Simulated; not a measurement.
# Migration of Cu in ZrO₂

Level of theory: DFT PBE, scalar-relativistic, plane waves, PAW. (420 eV cutoff, 2×2×2 k-mesh, Gaussian smearing of 0.02 eV, collinear spin)

In a supercell of 24 host sites, interstitial Cu hops to an equivalent place, moving 0.71 Å between the relaxed ends. Climbing-image nudged elastic band at fixed cell with images 0 (start) to 4 (end), the path measured over all atoms, converged to 0.05 eV/Å; the order of the saddle wasn't checked, and the small cell leaves errors of about a tenth of an eV. At the top the atom squeezes straight between two others, where symmetry can hold a band on a ridge, so a bent path, such as one by way of a neighbouring hole, may have a much lower barrier.

The starting moments weren't kept.

Command:

```bash
dft run input.yaml --threads 4 --pin off --max-ram 8192MiB --backend cpu --events-out ev --progress --plain --runs-dir out
```

Input:

```yaml
crystal:
  lattice:
    - [0.0, -7.2420009765, 0.0]
    - [7.2420009765, 0.0, 0.0]
    - [-3.6210004882, 3.6210004882, 5.282437799]
  atoms:
    - { symbol: Zr, position: [0.4732089376, 0.4748046699, -0.0399865346] }
    - { symbol: Zr, position: [1.0184322846, 0.5251151312, 0.0282130894] }
    - { symbol: Zr, position: [0.5147658083, 0.0202239659, 0.0318279757] }
    - { symbol: Zr, position: [0.9596839763, -0.0262125372, -0.0516658684] }
    - { symbol: Zr, position: [0.5002319044, 0.5154593841, 0.4641458907] }
    - { symbol: Zr, position: [-0.0024766231, 0.5221548875, 0.5336068772] }
    - { symbol: Zr, position: [0.5030110285, 0.0134692504, 0.5382662006], spin: -0.11 }
    - { symbol: Zr, position: [-0.0095114406, -0.0041176792, 0.4694435993] }
    - { symbol: O, position: [0.3959688605, 0.6585713069, 0.2612946224] }
    - { symbol: O, position: [1.011669989, 0.6666221805, 0.3615988912] }
    - { symbol: O, position: [0.5173523135, 0.1716581966, 0.3640908582] }
    - { symbol: O, position: [0.8957474408, 0.1588038648, 0.2648692308] }
    - { symbol: O, position: [0.7013521265, 0.3490774166, 0.8695686416] }
    - { symbol: O, position: [0.1140616759, 0.3730660947, 0.7664174876] }
    - { symbol: O, position: [0.6158565431, 0.8724618589, 0.7637043636] }
    - { symbol: O, position: [0.1871584534, 0.8524874208, 0.8674112761] }
    - { symbol: O, position: [0.8406309338, 0.600522988, 0.7311211353] }
    - { symbol: O, position: [0.3461734043, 0.5529382464, 0.6645975281] }
    - { symbol: O, position: [0.8356640747, -0.0047374851, 0.6386701709] }
    - { symbol: O, position: [0.3441514194, 0.0860013271, 0.7483355477] }
    - { symbol: O, position: [0.155098266, 0.305097021, 0.1434342464] }
    - { symbol: O, position: [0.6344207969, 0.3961603842, 0.2357078127] }
    - { symbol: O, position: [0.1223635194, 0.8801929744, 0.2232994183] }
    - { symbol: O, position: [0.6544850969, 0.8034877946, 0.1410563324] }
    - { symbol: Cu, position: [0.2447992267, 0.236480196, 0.4332237867] }
basis:
  ecutwfc: 420
  xc_grid: 2
kpoints:
  mp_grid: { grid: [2, 2, 2], shift: [0.0, 0.0, 0.0] }
hamiltonian:
  xc: pbe
scf:
  occupations: { method: gaussian, width: 0.02 }
output:
  forces: true
magnetization:
  spin_polarized: true
neb:
  images: 3
  f_tol: 0.05
  max_iterations: 70
  order_check: false
  final_atoms:
    - { symbol: Zr, position: [0.5254533312, 0.5113498447, 0.0516658684] }
    - { symbol: Zr, position: [0.9969020419, 0.4902191952, -0.0282130894] }
    - { symbol: Zr, position: [0.4883959902, -0.0170621674, -0.0318279757] }
    - { symbol: Zr, position: [1.0147912044, 0.0131954721, 0.0399865346] }
    - { symbol: Zr, position: [0.5513134933, 0.5360860137, 0.5358541093] }
    - { symbol: Zr, position: [-0.0247969501, 0.4647448279, 0.4617337994] }
    - { symbol: Zr, position: [0.4885480104, -0.0360835003, 0.4663931228] }
    - { symbol: Zr, position: [0.0264387214, 0.0210449601, 0.5305564007] }
    - { symbol: O, position: [0.3694018527, 0.6095097985, 0.2688788647] }
    - { symbol: O, position: [0.856592344, 0.6969939038, 0.3613298291] }
    - { symbol: O, position: [0.3883407182, 0.1815758762, 0.3354024719] }
    - { symbol: O, position: [0.8376657794, 0.0958158717, 0.2516644523] }
    - { symbol: O, position: [0.6616627747, 0.5116640196, 0.8565657536] }
    - { symbol: O, position: [0.1568935561, 0.3990641011, 0.7767005817] }
    - { symbol: O, position: [0.6604525714, 0.8987129842, 0.7642921873] }
    - { symbol: O, position: [0.1624314621, 1.0134287645, 0.8589436676] }
    - { symbol: O, position: [0.8972766844, 0.6346742381, 0.7387053776] }
    - { symbol: O, position: [0.3075673384, 0.6532614553, 0.6359091418] }
    - { symbol: O, position: [0.8050232893, 0.1500710978, 0.6384011088] }
    - { symbol: O, position: [0.393934634, 0.1308782099, 0.7351307692] }
    - { symbol: O, position: [-0.020491225, 0.3317834849, 0.1304313584] }
    - { symbol: O, position: [0.6087574954, 0.3521521795, 0.2362956364] }
    - { symbol: O, position: [0.1066486071, 0.8476441883, 0.2335825124] }
    - { symbol: O, position: [0.4850761446, 0.8197471773, 0.1325887239] }
    - { symbol: Cu, position: [0.3032564093, 0.31157544, 0.5667762133] }
```

Course of the band:

```
iteration largest band force (eV/Å) climbing image energies over image 0 (eV)
        1                      0.964            none  0.000 0.989 1.856 0.989 0.000
        2                      0.607            none  0.000 0.618 1.245 0.618 0.000
        3                      0.988            none  0.000 0.515 0.788 0.515 0.000
        4                      0.640            none  0.000 0.403 0.647 0.403 0.000
        5                      0.299               2  0.000 0.374 0.567 0.374 0.000
        6                      0.183               2  0.000 0.364 0.533 0.364 0.000
        7                      0.213               2  0.000 0.369 0.516 0.369 0.000
        8                      0.093               2  0.000 0.365 0.508 0.365 0.000
        9                      0.061               2  0.000 0.366 0.505 0.366 0.000
       10                      0.068               2  0.000 0.367 0.503 0.367 0.000
       11                      0.023               2  0.000 0.367 0.501 0.367 0.000
       12                      0.106               2  0.000 0.375 0.513 0.375 0.000
       13                      0.085               2  0.000 0.372 0.513 0.372 0.000
       14                      0.076               2  0.000 0.370 0.513 0.370 0.000
       15                      0.043               2  0.000 0.369 0.513 0.369 0.000
```

Final band:

```csv
image,path (Å),E − E(0) (eV),Cu x (Å),Cu y (Å),Cu z (Å),force on Cu (eV/Å)
0,0.00,0.000,0.144,-0.204,2.288,0.00
1,1.06,0.369,0.137,-0.114,2.456,0.09
2,2.11,0.513,0.120,-0.120,2.641,0.02
3,3.17,0.369,0.114,-0.137,2.827,0.09
4,4.23,0.000,0.204,-0.144,2.994,0.00
```

Barrier 0.51 eV. The run took 5.8 min on 4 threads of AMD EPYC 9R45 96-Core Processor (Zen 5), on a shared host, peak memory 2.7 GiB.